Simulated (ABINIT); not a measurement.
A run of ABINIT 10.8.3 (patched build) is set up as follows.

The input run.abi:

```
# Datasets: ground state, then fixed potential
ndtset 2

# Pseudopotentials
pp_dirpath "./"
pseudos "W.GGA_PBE-JTH.xml, P.GGA_PBE-JTH.xml"

# Structure
acell 3*1.0 Angstrom
rprim
     1.5824500000    -5.5799500000     0.0000000000
     1.5824500000     5.5799500000     0.0000000000
     0.0000000000     0.0000000000     4.9732000000
ntypat 2
znucl 74 15
natom 6
typat 1 1 2 2 2 2
xcart
     1.5824500000     4.5405169140     2.4866000000
     1.5824500000    -4.5405169140     0.0000000000
     1.5824500000     2.2542998000     1.4934519600
     1.5824500000    -2.2542998000     3.9800519600
     1.5824500000     0.7823089900     3.0669724400
     1.5824500000    -0.7823089900     0.5803724400 Angstrom
chkprim 0
chksymtnons 0
tolsym 1.0e-6

# Plane-wave basis
ecut 24.0
pawecutdg 46.0

# Exchange and correlation
ixc -497498
usekden 1
pawxcdev 0

# Bands and occupations
occopt 3
tsmear 0.00183747

# SCF cycle
nstep 100

# Output
iomode 3
prtwf 0
prteig 0
prtebands 0
enunit 1
prtden1 1
prtkden1 1

# Dataset 1
kptopt1 1
ngkpt1 6 6 4
nshiftk1 1
shiftk1 0.0 0.0 0.0
nband1 29
tolvrs1 1.0e-7

# Dataset 2: bands along G-X-S-R-A-Z-G-Y-X1-A1-T-Y
iscf2 -2
getden2 1
getkden2 1
nband2 35
nbdbuf2 4
tolwfr2 1.0e-11
kptopt2 -11
ndivsm2 5
prteig2 1
prtvol2 -3
kptbounds2
     0.0000000000     0.0000000000     0.0000000000
     0.2701066347     0.2701066347     0.0000000000
     0.0000000000     0.5000000000     0.0000000000
     0.0000000000     0.5000000000     0.5000000000
     0.2701066347     0.2701066347     0.5000000000
     0.0000000000     0.0000000000     0.5000000000
     0.0000000000     0.0000000000     0.0000000000
    -0.5000000000     0.5000000000     0.0000000000
    -0.2701066347     0.7298933653     0.0000000000
    -0.2701066347     0.7298933653     0.5000000000
    -0.5000000000     0.5000000000     0.5000000000
    -0.5000000000     0.5000000000     0.0000000000
```

Potentials or basis: JTH PAW PBE v2.0.

Launch:

```bash
$ mpirun --bind-to none -np 4 abinit run.abi > log 2>&1
```

Question: What does it give for the pressure?

Answer: 2.0 GPa.

Question: Estimate the band gap on the k mesh.

Answer: None (metal or under the smearing width).

Question: What does it give for the largest force?

Answer: 0.173 eV/Å.

Stress tensor (GPa, compression positive):
```
3.24 0.00 0.00
0.00 1.36 0.00
0.00 0.00 1.51
```

Caveat: the PAW data sets were made with another functional, which shifts forces and pressure a little; spin-orbit coupling is left out, which moves the levels of the heavy elements.

Run time: the r2SCAN band structure behind this (6 atoms in its input) took 11 min of wall time on 4 MPI ranks of Arm Neoverse V1. The host was shared, so the time is rough.
